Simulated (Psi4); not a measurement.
**CHF3 (trifluoromethane): HSE06/def2-SVPD**

Aim: the vertical electron affinity of CHF3 (trifluoromethane) at HSE06/def2-SVPD, from 2 runs. 

Program for the calculation: Psi4 1.11.

**The experiment to reproduce.**

NIST CCCBDB quotes, for the gas: dipole moment 1.65 D.

The results are compared with them further down.

**1. The system as given**

The species is CHF3 (5 atoms), meant as a singlet with charge 0. SMILES: `FC(F)F`. The coordinates come from a PBE0-D4/def2-TZVP relaxation.

Bond lengths: F1–C2 1.331 Å, C2–F3 1.331 Å, C2–F4 1.331 Å, C2–H5 1.093 Å. Angles: F1–C2–F3 108.5°, F1–C2–F4 108.5°, F3–C2–F4 108.5°, F1–C2–H5 110.4°, F3–C2–H5 110.4°, F4–C2–H5 110.4°.

**2. Energy and gradient at HSE06/def2-SVPD**

Input file chf3.dat:

```
memory 2200 mb

molecule geom {
  0 1
  F     -1.26356537    -0.62304270     2.03937354
  C      0.03684966     0.10650496     0.01288793
  F      1.97920466    -1.46221338    -0.29757517
  F     -1.45994571    -0.06631049    -2.00201365
  H      0.70745677     2.04508051     0.24730846
  units au
  symmetry c1
}

set {
  puream               true
  e_convergence        1e-09
  d_convergence        1e-08
  scf_type             pk
  dft_radial_points    99
  dft_spherical_points 590
}

e, wfn = gradient('hse06/def2-SVPD', return_wfn=True)
oeprop(wfn, 'LOWDIN_CHARGES', 'DIPOLE', 'MULLIKEN_CHARGES')
```

On the command line:

```bash
$ psi4 chf3.dat chf3.out -n 1
```

chf3.out:

```text
[...]
  Running in c1 symmetry.
[...]
  Nuclear repulsion =  133.952934405460724
[...]
  Multiplicity = 1
[...]
  Nalpha       = 17
  Nbeta        = 17
[...]
    Number of basis functions: 97
[...]
   @RKS iter   1:  -337.65340436486014   -1.10505e-01   4.40108e-03 DIIS/ADIIS
[...]
   @RKS iter  10:  -337.70870465424258    3.35376e-12   1.59346e-09 DIIS
[...]
    Orbital Energies [Eh]
    ---------------------
    Doubly Occupied:
       1A    -24.815934     2A    -24.815924     3A    -24.815921
       4A    -10.481943     5A     -1.337411     6A     -1.243738
       7A     -1.243735     8A     -0.731690     9A     -0.626960
      10A     -0.615102    11A     -0.615101    12A     -0.490523
      13A     -0.490522    14A     -0.453411    15A     -0.453410
      16A     -0.430693    17A     -0.408682
[...]
  @RKS Final Energy:  -337.70870465424258
   => Energetics <=
    Nuclear Repulsion Energy =            133.9529344054607236
    One-Electron Energy =                -734.7409462879013518
    Two-Electron Energy =                 291.5318830725951216
    DFT Exchange-Correlation Energy =     -28.4525758443970496
    Empirical Dispersion Energy =           0.0000000000000000
    VV10 Nonlocal Energy =                  0.0000000000000000
    Total Energy =                       -337.7087046542425810
[...]
  -Total Gradient:
     Atom            X                  Y                   Z
    ------   -----------------  -----------------  -----------------
       1        0.000733715356     0.000205176331    -0.001287630420
       2        0.001196007266     0.003450795439     0.000423578950
       3       -0.001278336189     0.000726888157     0.000169017000
       4        0.000845642064    -0.000127217692     0.001230049202
       5       -0.001481155360    -0.004276137867    -0.000519387234
[...]
 Multipole Moments:
 ------------------------------------------------------------------------------------
     Multipole            Electronic (a.u.)      Nuclear  (a.u.)        Total (a.u.)
 ------------------------------------------------------------------------------------
 L = 1.  Multiply by 2.5417464519 to convert [e a0] to [Debye]
 Dipole X            :         -0.3302219            0.5367396            0.2065177
 Dipole Y            :         -0.9546078            1.5515684            0.5969607
 Dipole Z            :         -0.1154200            0.1876370            0.0722170
 Magnitude           :                                                    0.6357884
[...]
  Mulliken Charges: (a.u.)
   Center  Symbol    Alpha    Beta     Spin     Total
       1     F     4.69413  4.69413  0.00000 -0.38825
       2     C     2.29224  2.29224  0.00000  1.41551
       3     F     4.69413  4.69413  0.00000 -0.38825
       4     F     4.69413  4.69413  0.00000 -0.38826
       5     H     0.62537  0.62537  0.00000 -0.25074
   Total alpha = 17.00000, Total beta = 17.00000, Total charge = -0.00000
  Lowdin Charges: (a.u.)
   Center  Symbol    Alpha    Beta     Spin     Total
       1     F     4.54462  4.54462  0.00000 -0.08923
[...]
```

Wall time 29 s (1 thread of Intel Xeon Platinum 8488C (Sapphire Rapids), shared host); peak memory 1.2 GiB.

**3. The doublet anion**

Input file input.in:

```
memory 2.2 GB

molecule geom {
  -1 2
  F
  C 1 1.331379
  F 2 1.331384 1 108.51936
  F 2 1.331392 1 108.51995 3 117.74182
  H 2 1.092561 1 110.40751 3 -121.13036
  symmetry c1
}

set basis def2-SVPD
set reference uks
set puream true
set e_convergence 1e-09
set d_convergence 1e-08
set scf_type pk
set dft_radial_points 99
set dft_spherical_points 590
set maxiter 100

result, w = gradient('hse06', return_wfn=True)
oeprop(w, 'QUADRUPOLE', 'LOWDIN_CHARGES', 'WIBERG_LOWDIN_INDICES', title='HSE06')
```

On the command line:

```bash
$ psi4 input.in input.out -n 1
```

input.out, shortened:

```text
[...]
  Running in c1 symmetry.
[...]
  Nuclear repulsion =  133.952939064774910
[...]
  Multiplicity = 2
[...]
  Nalpha       = 18
  Nbeta        = 17
[...]
    Number of basis functions: 97
[...]
   @UKS iter   1:  -337.55574833399373   -1.28484e-02   4.50390e-03 DIIS/ADIIS
[...]
   @UKS iter  12:  -337.63833156062094   -4.09273e-12   3.24705e-09 DIIS
[...]
   @S^2 Observed:                7.501836542E-01
[...]
  @UKS Final Energy:  -337.63833156062094
   => Energetics <=
    Nuclear Repulsion Energy =            133.9529390647749096
    One-Electron Energy =                -740.8814428122346953
    Two-Electron Energy =                 297.8552349156204286
    DFT Exchange-Correlation Energy =     -28.5650627287815944
    Empirical Dispersion Energy =           0.0000000000000000
    VV10 Nonlocal Energy =                  0.0000000000000000
    Total Energy =                       -337.6383315606209408
[...]
  -Total Gradient:
     Atom            X                  Y                   Z
    ------   -----------------  -----------------  -----------------
       1       -0.000067689003     0.000029847604     0.008700413878
       2        0.005300553438    -0.003205668422    -0.002309351346
       3       -0.000074565530     0.008251730325    -0.002728461448
       4       -0.007352202133    -0.003780471071    -0.002728840715
       5        0.002190433243    -0.001319893616    -0.000950153499
[...]
 Multipole Moments:
 ------------------------------------------------------------------------------------
     Multipole            Electronic (a.u.)      Nuclear  (a.u.)        Total (a.u.)
 ------------------------------------------------------------------------------------
 L = 1.  Multiply by 2.5417464519 to convert [e a0] to [Debye]
 Dipole X            :          2.3361092           -1.3257348            1.0103744
 Dipole Y            :         -1.4108419            0.8006768           -0.6101650
 Dipole Z            :         -1.0153129            0.5761993           -0.4391136
 Magnitude           :                                                    1.2593564
 L = 2.  Multiply by 1.3450342976 to convert [e a0^2] to [Debye ang]
 Quadrupole XX       :        -61.7340822           34.0691098          -27.6649724
 Quadrupole XY       :        -24.5381834           24.7594879            0.2213045
[...]
```

Run time: 40 s. Hardware: 1 thread of Intel Xeon Platinum 8488C (Sapphire Rapids), shared host; peak memory 1.2 GiB.

**4. What came out**

Level: HSE06/def2-SVPD.

| quantity | value |
| --- | --- |
| singlet CHF3: total energy | -337.70870 Eh |
| singlet CHF3: dipole moment | 1.62 D |
| singlet CHF3: HOMO energy | -11.12 eV |
| singlet CHF3: LUMO energy | 0.49 eV |
| singlet CHF3: HOMO–LUMO gap | 11.61 eV |
| singlet CHF3: largest force on an atom | 0.234 eV/Å |
| doublet anion: total energy | -337.63833 Eh |
| doublet anion: HOMO energy (highest over α and β) | 3.52 eV |
| doublet anion: LUMO energy (lowest over α and β) | 4.46 eV |
| doublet anion: ⟨S²⟩ | 0.750 |
| doublet anion: largest force on an atom | 0.448 eV/Å |
| vertical electron affinity (to the doublet anion) | -1.915 eV |

In words: The anion lies 1.91 eV (185 kJ/mol) above the neutral: the electron isn't bound at this level, and such a value depends on the basis. At HSE06/def2-SVPD: The measured dipole moment is 1.65 D (NIST CCCBDB); the computed value is 0.03 D (2.1 %) too low. The HOMO (doublet anion) lies at positive energy, 3.52 eV; only total energies tell whether the electron is bound.
